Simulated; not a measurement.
## Ag₂O

Method: PBEsol, scalar-relativistic; no spin polarisation; PAW, 420 eV, Γ-centred 12×12×6 mesh, 0.05 eV Gaussian smearing. The datasets are the program's generated set soft_2.

```cif
data_structure
_symmetry_space_group_name_H-M 'P-3m1'
_symmetry_Int_Tables_number 164
_cell_length_a 3.0844
_cell_length_b 3.0844
_cell_length_c 4.9818
_cell_angle_alpha 90.000
_cell_angle_beta 90.000
_cell_angle_gamma 120.000
_cell_volume 41.04
loop_
_atom_site_label
_atom_site_type_symbol
_atom_site_symmetry_multiplicity
_atom_site_Wyckoff_symbol
_atom_site_fract_x
_atom_site_fract_y
_atom_site_fract_z
_atom_site_occupancy
Ag1 Ag 2 d 0.33333 0.66667 0.29078 1
O1 O 1 a 0.00000 0.00000 0.00000 1
```

The chain of runs began from a cell as deposited in COD, expanded in volume. Of that entry: the entry's cell lengths or inner coordinates differ somewhat from later room-temperature determinations. The relaxed cell keeps the space group but stands far from the database's in volume, proportions or bond lengths, so the results may not describe the measured structure. The database's entry of this formula in the relaxed cell's space group, P-3m1, has axes of 3.072 × 3.072 × 4.941 Å and 13.46 Å³/atom (1963), the relaxed one 3.084 × 3.084 × 4.982 Å and 13.68.

The cell above was scaled in volume, and shape and atoms were relaxed at each volume within its symmetry. Energies are counted from the cell above.

The cell is relaxed to zero pressure at this level.

| V (Å³/atom) | ΔE (meV/atom) | P from the stress (GPa) |
| --- | --- | --- |
| 13.134 | 9.05 | 5.49 |
| 13.408 | 2.19 | 2.58 |
| 13.681 | 0.00 | 0.02 |
| 13.955 | 1.96 | -2.26 |
| 14.229 | 7.50 | -4.21 |

**Question.** Do the energies and the pressures agree? Compare −ΔE/ΔV between neighbouring points (1 meV/Å³ = 0.1602 GPa) with the mean of their pressures.

**Answer.** 
```csv
interval (Å³/atom),−ΔE/ΔV (GPa),mean P (GPa)
13.13 to 13.41,4.0,4.0
13.41 to 13.68,1.3,1.3
13.68 to 13.96,-1.1,-1.1
13.96 to 14.23,-3.2,-3.2
```
They differ by 0.03 GPa at most.

**Question.** What do the two routes give for V0, B0 and B0′?

**Answer.** A third-order Birch–Murnaghan fit of the energies: V0 = 13.68 Å³/atom, B0 = 120 GPa, B0′ = 5.7. A polynomial of P in ln V, with B = −dP/d ln V at P = 0: V0 = 13.68 Å³/atom, B0 = 121 GPa, B0′ = 5.5.

B0·V0 = 120.2 GPa × 13.68 Å³ = 10.27 eV/atom sets the scale: near the minimum ΔE ≈ ½ B0 V0 x², with x = V/V0 − 1, and a pressure of 1.2 GPa squeezes the volume by about 1 %. At the ends of the curve: x = −4.0 % predicts 8.3 meV/atom and the run gives 9.0; x = +4.0 % predicts 8.2 meV/atom and the run gives 7.5. Compression costs more and expansion less than the parabola says, since the crystal stiffens as it shrinks; B0′ measures that. The run is a metal.

The energy and stress routes give practically the same equation of state, so the bulk modulus of about 120 GPa is numerically well founded for this phase, though that agreement doesn't test the functional. The resistance to compression probably comes from Ag–O bonds and from repulsion between filled Ag 4d shells in a dense layered packing. Both repulsions steepen as the atoms approach, hence the asymmetry of the curve.

The metallic result needs more care. Formal Ag(I) and oxide ions have closed shells, and the familiar cuprite-type Ag₂O is a semiconductor. In the hexagonal packing, broad Ag 5s states may overlap the top of the mixed O 2p–Ag 4d valence band, but a semilocal functional also places such empty states too low and can close a small gap. The run can't separate these two causes, so it doesn't establish that this polymorph is truly metallic. Nor does the curve show whether pressure favours it over the cuprite form, which would need the enthalpies of both.

Wall time of the runs with 3 atoms in the input, where recorded: PBEsol fixed-volume relaxation (4 runs), 11 to 12 s each; PBEsol single point, 13 s. They ran on 4 threads of Arm Neoverse N1. Launch command: `dft run input.yaml --threads 4 --pin off --max-ram 4096MiB --backend cpu --events-out ev --progress --plain --runs-dir out`. This isn't a like-for-like benchmark. The hosts were shared, so the times are rough. The program was a development build.
